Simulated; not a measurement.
## Find the missing element

Cell vectors (Å):

```
 4.4231  0.0000  0.0000
-2.2116  3.8305  0.0000
 0.0000  0.0000  5.0204
```

```
atom       a       b        c
  Sr  0.0000  0.0000  -0.0014
   X  0.6667  0.3333   0.5979
  Sn  0.3333  0.6667   0.4499
   H  0.6667  0.3333   0.9429
```

Method: PBEsol, all-electron LAPW, scalar-relativistic. k mesh 6×6×4, fixed occupations.

Harmonic phonons of a crystal by Kohn-Sham DFT at the given cell, standard atomic masses, acoustic sum rule imposed; negative wavenumbers are unstable modes.

```
point  q a (r.l.u.)  q b (r.l.u.)  q c (r.l.u.)  branch  phonon wavenumber (cm⁻¹)
Gamma             0             0             0       4                     106.5
Gamma             0             0             0       6                     117.7
Gamma             0             0             0       7                     139.2
Gamma             0             0             0       8                     215.1
Gamma             0             0             0      10                       693
Gamma             0             0             0      12                      1188
```

**Question.** All X atoms are one element. Which one was computed?

**Answer.** Ga; the crystal is SrGaSnH (P3m1).

Keep in mind: zone-boundary modes aren't tested; no LO-TO term at the zone centre.

Cost: the PBEsol phonon run behind this needed 20 min (wall time) on one thread of Arm Neoverse V1, with a peak memory of 0.71 GiB. Launch command: `dft run input.yaml --threads 1 --pin off --max-ram 3072MiB --backend cpu --events-out ev --progress --plain --runs-dir out`. The host was shared with other jobs. The program was a development build.
